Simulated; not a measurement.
A relaxation computed with an electronic-structure code, from input to last step.

```yaml
crystal:
  lattice:
    - [0.0, 2.2735995991, 2.2735995991]
    - [2.2735995991, 0.0, 2.2735995991]
    - [2.2735995991, 2.2735995991, 0.0]
  atoms:
    - { symbol: Ru, position: [0.0, 0.0, 0.0] }
    - { symbol: "N", position: [0.75, 0.75, 0.75] }
basis:
  ecutwfc: 420
kpoints:
  mp_grid: { grid: [16, 16, 16] }
hamiltonian:
  xc: pbesol
scf:
  occupations: { method: gaussian, width: 0.1 }
output:
  forces: true
  stress: true
  eigenvalues: true
relax:
  adjacent_minimum: "off"
  f_tol: 0.005
  max_steps: 50
  cell: { stress_tol: 0.05 }
```

```bash
dft run input.yaml --threads 1 --pin off --max-ram 2560MiB --backend cpu --events-out ev --progress --plain --runs-dir out
```

These are results of DFT PBEsol, scalar-relativistic, plane waves, PAW, not measurements.

Of 6 frames 5 are shown, positions in Å and forces in eV/Å; the SCF threshold varies from step to step. Steps run on the plane waves of an earlier cell, with a Pulay correction in the pressure. The basis is chosen afresh for the last frame, the zero of the energies, and at times for earlier ones too; energy and pressure step there, also at an unchanged geometry.

```xyz
2
Lattice="0.0000 2.2736 2.2736 2.2736 0.0000 2.2736 2.2736 2.2736 0.0000" Properties=species:S:1:pos:R:3:forces:R:3 pbc="T T T" step=1 free_energy_over_end_meV_per_atom=10.17 pressure_GPa=-8.59
Ru    0.0000    0.0000    0.0000    0.0000    0.0000    0.0000
N     3.4104    3.4104    3.4104    0.0000    0.0000    0.0000
2
Lattice="0.0000 2.2514 2.2514 2.2514 0.0000 2.2514 2.2514 2.2514 0.0000" Properties=species:S:1:pos:R:3:forces:R:3 pbc="T T T" step=2 free_energy_over_end_meV_per_atom=-0.79 pressure_GPa=-0.60
Ru    0.0000    0.0000    0.0000    0.0000    0.0000    0.0000
N     3.3771    3.3771    3.3771    0.0000    0.0000    0.0000
2
Lattice="0.0000 2.2498 2.2498 2.2498 0.0000 2.2498 2.2498 2.2498 0.0000" Properties=species:S:1:pos:R:3:forces:R:3 pbc="T T T" step=3 free_energy_over_end_meV_per_atom=-0.90 pressure_GPa=0.03
Ru    0.0000    0.0000    0.0000    0.0000    0.0000    0.0000
N     3.3747    3.3747    3.3747    0.0000    0.0000    0.0000
2
Lattice="0.0000 2.2498 2.2498 2.2498 0.0000 2.2498 2.2498 2.2498 0.0000" Properties=species:S:1:pos:R:3:forces:R:3 pbc="T T T" step=4 free_energy_over_end_meV_per_atom=0.00 pressure_GPa=-0.08
Ru    0.0000    0.0000    0.0000    0.0000    0.0000    0.0000
N     3.3747    3.3747    3.3747    0.0000    0.0000    0.0000
2
Lattice="0.0000 2.2496 2.2496 2.2496 0.0000 2.2496 2.2496 2.2496 0.0000" Properties=species:S:1:pos:R:3:forces:R:3 pbc="T T T" step=6 free_energy_over_end_meV_per_atom=0.00 pressure_GPa=0.00
Ru    0.0000    0.0000    0.0000    0.0000    0.0000    0.0000
N     3.3744    3.3744    3.3744    0.0000    0.0000    0.0000
```

Time: 32 s on 1 thread of Arm Neoverse V1, with other jobs on the host, peak memory 0.35 GiB.

Spin polarisation was left out, and a magnetic state may lie lower.